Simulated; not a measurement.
The system is TiNi.

```
Ni Ti
1.0
     2.98807    0.00000    0.00000
     0.00000    2.98807    0.00000
     0.00000    0.00000    2.98807
Ni Ti
1 1
Direct
  0.00000 0.00000 0.00000
  0.50000 0.50000 0.50000
```

The cell comes from a database or a generator and needn't be the stable form of this composition.

Program: an electronic-structure code. Alike in all runs: cell as given; k mesh 9 × 9 × 9.

Q: Order these runs on this cell by their pressure, lowest first.
A. level PBEsol+D4+U; potentials or basis PseudoDojo PBEsol; spin collinear, random start; U Ni d U = 5.3 eV, Ti d U = 5 eV; cutoff (eV) 1333; smearing fermi-dirac 0.01 eV; driver chain; hubbard projectors all-electron-ortho-atomic; double counting fll
B. level LDA; potentials or basis built-in PAW; spin collinear, ferromagnetic start; cutoff (eV) 420; smearing fermi-dirac 0.05 eV; points for each segment of the path 14
C. level PBEsol; potentials or basis built-in PAW; spin collinear, ferromagnetic start; cutoff (eV) 420; smearing fermi-dirac 0.05 eV; points for each segment of the path 14
D. level BLYP; potentials or basis built-in PAW; spin collinear, ferromagnetic start; cutoff (eV) 420; smearing fermi-dirac 0.05 eV; points for each segment of the path 14
E. level r2SCAN; potentials or basis built-in PAW; spin collinear, ferromagnetic start; cutoff (eV) 500; smearing fermi-dirac 0.05 eV; points for each segment of the path 14

A: B (-8.7 GPa), C (-3.1 GPa), E (0.4 GPa), D (9.3 GPa), A (16.3 GPa).

Caveats: the PAW data sets come from PBE, with cores solved anew for the run's functional, which leaves a small shift of forces and pressure (some runs); the magnetic or orbital state may not be the lowest (some runs); pairwise dispersion overbinds metals, which lowers pressure and volume (some runs); the U is typed as a test and isn't derived for this compound (some runs); the potentials were made for another functional, which shifts forces and pressure (some runs).

Not every run made on this cell is shown here.

Wall times with 2 atoms in the input: LDA band structure, 1.6 s; PBEsol band structure, 1.6 s; BLYP band structure, 4.2 s; r2SCAN band structure, 8.4 s; PBEsol+D4+U single point, 31 s. They ran on 2 threads of various AMD EPYC, Arm Neoverse and Intel Xeon processors. The times give a sense of scale, and aren't a controlled comparison. The hosts were shared, and the program was a development build.
